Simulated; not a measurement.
# TaRu: strain energy, fitted

TaRu, P4/mmm, a = 3.023 Å, c = 3.387 Å. The structure is a COD entry; whether it is the stable form wasn't checked. The program: PBEsol, PAW, 420 eV, Γ-centred 18×18×16 mesh on 2 atoms, Gaussian smearing 0.10 eV; no spin polarisation. Series: equal strain along all axes, cell held, atoms fixed by symmetry; x is the strain in per cent. y is the free energy over the unstrained cell, V0 = 15.482 Å³/atom.

```
x (%) y (meV/atom)
 -4.5        281.04
 -3.0        119.00
 -1.5             ?
  0.0          0.00
  1.5         25.25
  3.0         96.71
  4.5        207.73
```

Problem. Fit y = c2 x² + c3 x³ to the other rows, turn c2 into a modulus, and predict the missing energy.

Solution. Least squares on the rows shown. y = 12.053 x² − 0.40319 x³. In eV per unit strain² c2 is 120.5; the stiffness is B for this strain (E = 9/2 B V0 ε², shape held): 2 × 120.5 × 160.2 / (9 × 15.482) = 277 GPa. At x = -1.5 the fit asked for gives 28.48 meV/atom. The run gave 28.44 meV/atom, so the fit is 0.04 meV/atom too high, within the rms miss on the fitted rows (0.52 meV/atom).

Spin–orbit coupling is left out, which can shift energies with elements as heavy as these.

Run times: 7 of the runs behind this (PBEsol single point; inputs of 2 atoms) took 21 to 32 s of wall time each (median 30 s), on one thread of Arm Neoverse N1. Launch command: `dft run input.yaml --threads 1 --pin off --max-ram 1331MiB --backend cpu --events-out ev --progress --plain --runs-dir out`. The hosts were shared, and the program was a development build.
